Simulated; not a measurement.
# ScPt: further runs on the relaxed cell

The task here is to estimate one member of a computed series from the others.

Computed with an electronic-structure code (DFT r2SCAN, scalar-relativistic, plane waves, PAW, unless a step's input says otherwise).

1 further run of the same task is left out (set aside as unsound or not needed).

## Starting point

It takes space group Pm-3m (No. 221, cubic). Conventional cell: a = 3.284 Å, b = 3.284 Å, c = 3.284 Å, α = 90.00°, β = 90.00°, γ = 90.00°. Sc (site symmetry m-3m) has 8 Pt at 2.84 Å in its first shell of neighbours. Pt (site symmetry m-3m) is surrounded by 8 Sc at 2.84 Å.

As a file:

```
CELL_PARAMETERS angstrom
3.28439 0.00000 0.00000
0.00000 3.28439 0.00000
0.00000 0.00000 3.28439
ATOMIC_POSITIONS crystal
Sc 0.50000 0.50000 0.50000
Pt 0.00000 0.00000 0.00000
```

It is the result of an earlier relaxation at this level (volume 17.71 Å³/atom; gap on the mesh: none (metal)).

Set-up of the first run:

Input file input.yaml:

```yaml
crystal:
  lattice:
    - [3.2843867584, 0.0, 0.0]
    - [0.0, 3.2843867584, 0.0]
    - [0.0, 0.0, 3.2843867584]
  atoms:
    - { symbol: Sc, position: [0.5, 0.5, 0.5] }
    - { symbol: Pt, position: [0.0, 0.0, 0.0] }
basis:
  ecutwfc: 500
kpoints:
  mp_grid: { grid: [14, 14, 14] }
  band_path:
    path:
      - [[0.0, 0.0, 0.0], [0.0, 0.5, 0.0], [0.5, 0.5, 0.0], [0.0, 0.0, 0.0], [0.5, 0.5, 0.5], [0.0, 0.5, 0.0]]
      - [[0.5, 0.5, 0.5], [0.5, 0.5, 0.0]]
    npoints: 14
hamiltonian:
  xc: r2scan
scf:
  occupations: { method: gaussian, width: 0.1 }
  n_extra_bands: 6
output:
  forces: true
  stress: true
  eigenvalues: true
  populations: true
  dos: { projected: true, de: 0.02, nscf_kmesh: { grid: [21, 21, 21] } }
  bader: true
  write_density: true
  write_potential: true
  elf: true
  volumetric_format: npy
```

Run with:

```sh
$ dft run input.yaml --threads 1 --pin off --max-ram 2560MiB --backend cpu --events-out ev --progress --plain --runs-dir out
```

Steps of the session up to this table: Static run: bands, density of states and charges; The cell as listed, for comparison; The cell scaled to 0.97 of its volume; Volume × 1.03; Volume × 0.94; Point at V/V0 = 1.06; Point at V/V0 = 0.91; Volume × 1.10; Volume × 0.88.

One of the session's tables, all rows but one given; the rest of the session is left out.

It belongs to the step «Equation of state». 

```
volume (Å³/atom)  energy above the lowest point (meV/atom)  pressure (GPa)
          15.589                                     151.1           25.43
          16.120                                      80.1           17.50
          16.652                                      33.6           10.71
          17.183                                       7.9            4.93
          17.715                                       0.0            0.00
          18.246                                       7.2           -4.18
          18.778                                         ?               ?
          19.486                                      70.3          -11.61
```

Q: Estimate the row for volume (Å³/atom) = 18.778 from the others.

Worked estimate for «energy above the lowest point (meV/atom)». A straight line through the neighbours (18.246, 7.2) and (19.486, 70.3) gives 7.2 + (70.3 − 7.2) × (18.778 − 18.246) / (19.486 − 18.246) = 34.3; a parabola fitted to 3 rows on both sides gives 26.3.

As computed: energy above the lowest point (meV/atom): 27.1; pressure (GPa): -7.72. In «energy above the lowest point (meV/atom)» the line misses by +7.2 and the parabola by -0.8.

To keep in mind: The projections leave out shells that the potentials don't hold, such as empty d states.

Wall-clock times with 2 atoms in the input, where recorded: r2SCAN single point (9 runs), 6.7 to 26 s each; r2SCAN cell relaxation, 38 s. They ran on one thread of Arm Neoverse V2 or Intel Xeon Platinum 8259CL (Skylake/Cascade Lake). This isn't a like-for-like benchmark. The hosts were shared, and the program was a development build.
